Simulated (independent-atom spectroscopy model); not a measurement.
k-ratios are calculated against notional pure-element standards by Monte Carlo with 8000 tracks; absorption is included, secondary fluorescence is not, and H to Be give no line.

Q: At 15 keV and take-off angle 40° a compound of density 5.002 g/cm³ gives the k-ratios Ga Lα 0.225, Hg Mα 0.352, S Kα 0.267. It holds only these elements. What is its simplest formula?

A: The composition follows by iterating the matrix correction: Ga₂HgS₄, with mass fractions Ga 29.8 %, Hg 42.8 %, S 27.4 %. The matrix corrections, mass fraction over k-ratio, are Ga 1.32, Hg 1.22, S 1.03; the escaping fractions of the generated X-rays are Ga 0.52, Hg 0.76, S 0.77.

Run: 0.46 s of CPU time on 1 thread of Intel(R) Xeon(R) Processor @ 2.60GHz (shared host), peak memory 0.87 GiB. The time includes the standards where they had not yet been cached.
